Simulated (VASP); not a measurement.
Here is a VASP 6.6.1 calculation.

INCAR

```
SYSTEM = BP
ALGO     = Normal         ! electronic algorithm
EDIFF    = 1E-6           ! SCF threshold, eV
EDIFFG   = -0.005         ! ionic threshold
ENCUT    = 600            ! plane-wave cutoff, eV
GGA      = RE             ! functional
IBRION   = 2              ! ionic algorithm
ISIF     = 3              ! what is computed and relaxed
ISMEAR   = -1             ! smearing method
IVDW     = 1              ! dispersion correction
LASPH    = .True.         ! aspherical terms in the spheres
LCHARG   = .False.        ! write CHGCAR
LREAL    = .False.        ! projectors in reciprocal space
LWAVE    = .False.        ! write WAVECAR
NELM     = 80             ! most SCF steps
NSW      = 40             ! ionic steps
PREC     = Accurate       ! precision mode
SIGMA    = 0.05           ! smearing width, eV
```

File KPOINTS:

```
k-points
0
Gamma
  7 7 4
  0 0 0
```

POSCAR

```
BP
1.0
    3.1883156361      0.0000000000      0.0000000000
   -1.5941578181      2.7611623362      0.0000000000
    0.0000000000      0.0000000000      5.2900735300
P B
2 2
Direct
    0.3333333333      0.6666666667      0.3745926600
    0.6666666667      0.3333333333      0.8745926600
    0.3333333333      0.6666666667      0.0004073400
    0.6666666667      0.3333333333      0.5004073400
```

Potentials or basis: VASP PAW PBE potentials, release 64 (P, B).

Command:

```console
$ cat potpaw_PBE.64/P/POTCAR potpaw_PBE.64/B/POTCAR > POTCAR
$ mpirun -np 1 vasp_std > vasp.out
```

What does it give for the relaxed cell?

a = 3.175 Å, b = 3.175 Å, c = 5.281 Å, α = 90.00°, β = 90.00°, γ = 120.00°.

What does it give for the dispersion energy per atom?

-0.435 eV.

Final structure:
```
P B
1.0
     3.17503    0.00000    0.00000
    -1.58752    2.74966    0.00000
     0.00000    0.00000    5.28087
P B
2 2
Direct
  0.33333 0.66667 0.37415
  0.66667 0.33333 0.87415
  0.33333 0.66667 0.00085
  0.66667 0.33333 0.50085
```

The revPBE+D2 cell relaxation behind this (4 atoms in its input) took 27 s on one MPI rank of AMD EPYC 9R45 (Zen 5). The host was shared, so the time is rough.
